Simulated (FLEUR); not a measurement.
**HfS2 under changes of volume**

One of the cells (23.157 Å³/atom); the others are scaled copies at fixed shape and fractional positions:

```xyz
3
Lattice="3.6397 0.0000 0.0000 -1.8198 3.1520 0.0000 0.0000 0.0000 6.0556" Properties=species:S:1:pos:R:3 pbc="T T T"
Hf    0.0000    0.0000    0.0000
S     0.0000    2.1014    1.4294
S     1.8198    1.0507    4.6262
```

The cell is a database's computed one.

```yaml
Program: FLEUR MaX-R8.1 (later development tree)
Functional: PBEsol
Potentials_or_basis: all-electron
Basis: FLAPW
Kmax: 5.44 1/bohr
k_mesh: 8 × 8 × 5
Occupations: fermi-dirac, width 0.05 eV
Spin: no spin polarisation
```

```csv
volume (Å³/atom),energy over the lowest point (meV/atom),gap on the mesh (eV)
21.768,15.33,1.03
22.231,4.44,1.06
22.694,0.00,1.09
23.157,1.39,1.11
23.620,?,?
24.084,19.47,1.15
24.547,35.19,1.17
```

What does the run at 23.620 Å³/atom give?

Energy over the lowest point 8.06 meV/atom; gap on the mesh 1.13 eV.

Worked out: A Birch-Murnaghan fit of order 3 (a polynomial in V^(-2/3)) to the other rows has its minimum at 22.81 Å³/atom with B0 = V·E''(V) = 97 GPa and B' = 4.0 at fixed shape and positions, which overstates the stiffness. It gives 8.04 meV/atom at 23.620 Å³/atom, against the run's 8.06. A straight line through the other rows of the gap, of slope 1.14 eV per unit of ln V, gives 1.13 eV, against the run's 1.13.

Energies are extrapolated to zero smearing.

Caveats: spin-orbit coupling is left out, which moves the levels of the heavy elements; an odd mesh through Γ misses points on the zone boundary, where band edges often lie; this functional lacks dispersion, which binds the layers, so the pressure and a relaxed spacing across them are unreliable.

Time and hardware: 7 timed runs behind this (PBEsol equation of state; inputs of 3 atoms) needed 1.8 to 2.3 min of wall time each (median 2 min), on 4 MPI ranks of Intel Xeon Platinum 8488C (Sapphire Rapids). Launch command: `inpgen -f crystal.txt -profile fastHighL; mpirun -n 4 fleur_MPI -pe_per_kpt 1`. The hosts were shared with other jobs.
